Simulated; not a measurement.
The system is In2Au.

```
Au In
1.0
     0.00000    3.25100    3.25100
     3.25100    0.00000    3.25100
     3.25100    3.25100    0.00000
Au In
1 2
Direct
  0.00000 0.00000 0.00000
  0.75000 0.75000 0.75000
  0.25000 0.25000 0.25000
```

```yaml
Program: an electronic-structure code
Task: relaxation of cell and atoms
Functional: PBE
Dispersion: D3(BJ)
Potentials_or_basis: built-in PAW
Cutoff: "420 eV (not typed: the program's choice for these potentials)"
k_mesh: 7 × 7 × 7
Occupations: fermi-dirac, width 0.05 eV
Spin: no spin polarisation
```

At the start: volume 22.91 Å³/atom.

How do energy, volume and symmetry change on relaxing?

It ends after 5 steps and the volume is 23.97 Å³/atom (+4.6 %); space group Fm-3m (No. 225, to 0.05 Å).

The path:
```tsv
step	energy change (eV)	largest force (eV/Å)	volume (Å³)
1	0.0000	0.0000	68.72
2	-0.0188	0.0000	73.59
3	-0.0263	0.0000	72.00
4	-0.0263	0.0000	71.91
5	-0.0274	0.0000	71.91
```

Final structure:
```cif
data_structure
_symmetry_space_group_name_H-M 'P 1'
_symmetry_Int_Tables_number 1
_cell_length_a 4.6676
_cell_length_b 4.6676
_cell_length_c 4.6676
_cell_angle_alpha 60.000
_cell_angle_beta 60.000
_cell_angle_gamma 60.000
_cell_volume 71.91
loop_
_atom_site_label
_atom_site_type_symbol
_atom_site_fract_x
_atom_site_fract_y
_atom_site_fract_z
_atom_site_occupancy
Au1 Au 0.00000 0.00000 0.00000 1
In1 In 0.75000 0.75000 0.75000 1
In2 In 0.25000 0.25000 0.25000 1
```

Caveat: the plane-wave basis is chosen anew once the cell has moved, so the energies of steps on either side of that aren't comparable; pairwise dispersion overbinds metals, which lowers pressure and volume.

The PBE+D3(BJ) cell relaxation behind this (3 atoms in its input) took 8.3 s of wall time on 2 threads of Arm Neoverse V1, with a peak memory of 0.37 GiB. The command was `dft run input.yaml --threads 2 --pin off --max-ram 5632MiB --backend cpu --events-out ev --progress --plain --runs-dir out`. The host was shared, and the program was a development build.
